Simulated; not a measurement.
**How much do the gradients of Sc2CdSe4 depend on the method?**

Cell: a computed structure from the Materials Project (it need not be an observed phase), taken as it stands.

```cif
data_Sc2CdSe4
_symmetry_space_group_name_H-M 'Fd-3m:1'
_symmetry_Int_Tables_number 227
_cell_length_a 11.2909
_cell_length_b 11.2909
_cell_length_c 11.2909
_cell_angle_alpha 90.000
_cell_angle_beta 90.000
_cell_angle_gamma 90.000
loop_
_atom_site_label
_atom_site_type_symbol
_atom_site_symmetry_multiplicity
_atom_site_Wyckoff_symbol
_atom_site_fract_x
_atom_site_fract_y
_atom_site_fract_z
Sc Sc 16 d 0.1250 0.3750 0.8750
Cd Cd 8 a 0.7500 0.7500 0.2500
Se Se 32 e 0.8848 0.6152 0.1152
```

One atom of each set is listed; the run and its k-mesh use a cell of 14 atoms with edges of 7.98, 7.98, 7.98 Å.

First run. Method: Kohn–Sham DFT, PBE, plane waves and PAW, scalar-relativistic, 420 eV cutoff, Γ-centred 5×5×5 k-points, Fermi–Dirac smearing 0.02 eV.

| site | V_zz (10²¹ V/m²) | η |
| --- | --- | --- |
| Sc | 0.020 | 0.00 |
| Se | 11.35 | 0.00 |

Second run. The same atoms and settings, except that the functional is r2SCAN and the cutoff is 500 eV.

Task: Given the first result, estimate the second.

Result: 

```tsv
site	V_zz	η	change of V_zz
Sc	-0.030	0.00	-0.05
Se	10.38	0.00	-0.97
```

The largest change of V_zz is on Se, from 11.35 to 10.38. In per cent, |V_zz| changes by -9 on Se (all sites that start above 0.5). Sites without a gradient aren't listed.

Without spin–orbit coupling (the program notes it for Cd) the gradients can shift by some per cent, and by up to a factor of two, as the program warns.
For the first run: With a gap of 0.5 eV on this mesh, small gradients can still move by 0.1 × 10²¹ V/m² or more as the k-mesh gets denser.
For the second run: With a gap of 0.9 eV on this mesh, small gradients can still move by 0.1 × 10²¹ V/m² or more as the k-mesh gets denser.

Timing: of two timed runs behind this (inputs of 14 atoms), the shorter needed 16 s of wall time and the longer 34 s, on one thread of AMD EPYC 9R45 (Zen 5). Launch command: `dft run input.yaml --threads 1 --pin off --max-ram 2560MiB --backend cpu --events-out ev --progress --plain --runs-dir out`. The hosts were shared, and the program was a development build.
